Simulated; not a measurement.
SiC (Moissanite 3C): band structure with r2SCAN50

Crystal: SiC (Moissanite 3C).

```
Si C
1.0
     0.00000    2.17900    2.17900
     2.17900    0.00000    2.17900
     2.17900    2.17900    0.00000
Si C
1 1
Direct
  0.00000 0.00000 0.00000
  0.75000 0.75000 0.75000
```

- Program: an electronic-structure code
- Task: band structure
- Functional: r2SCAN50
- Potentials or basis: built-in PAW
- Cutoff: 500 eV (not typed: the program's choice for these potentials)
- k mesh: 5 × 5 × 5
- Occupations: fermi-dirac, width 0.05 eV
- Spin: no spin polarisation
- Path: [["G", "X", "W", "K", "G", "L", "U", "W", "L", "K"], ["U", "X"]]
- Points for each segment of the path: 4

```
Pressure                : -6.3 GPa
Band gap along the path : 4.71 eV, indirect (least direct gap 8.57 eV)
```

Levels at the corners of the path, in eV from the valence-band top:
```
point  band 1  band 2  band 3  band 4  band 5  band 6  band 7  band 8  band 9
    Γ  -18.80    0.00    0.00    0.00   10.45   11.50   11.50   11.50   19.27
    X  -12.97   -9.40   -3.87   -3.87    4.71    8.03   19.58   19.58   20.48
    W  -12.71   -8.44   -6.01   -5.51    9.13   14.02   14.05   14.28   19.83
    K  -12.97   -8.76   -6.62   -3.15    6.69   12.05   16.90   17.66   18.28
    Γ  -18.80    0.00    0.00    0.00   10.45   11.50   11.50   11.50   19.27
    L  -14.65  -10.30   -1.27   -1.27    9.46   11.35   11.35   14.78   21.42
    U  -12.97   -8.76   -6.62   -3.15    6.69   12.05   16.90   17.66   18.28
    W  -12.71   -8.44   -6.01   -5.51    9.13   14.02   14.05   14.28   19.83
    L  -14.65  -10.30   -1.27   -1.27    9.46   11.35   11.35   14.78   21.42
    K  -12.97   -8.76   -6.62   -3.15    6.69   12.05   16.90   17.66   18.28
    U  -12.97   -8.76   -6.62   -3.15    6.69   12.05   16.90   17.66   18.28
    X  -12.97   -9.40   -3.87   -3.87    4.71    8.03   19.58   19.58   20.48
```

It took 64 s on 2 threads of Intel(R) Xeon(R) Processor @ 2.70GHz (shared host), peak memory 0.59 GiB.

Caveat: the k mesh is coarse (spacing up to 0.50 Å⁻¹), so the values aren't converged, least of all with exact exchange; the PAW data sets come from PBE, with cores solved anew for the run's functional, which leaves a small shift of forces and pressure; the thresholds are loose for stress.
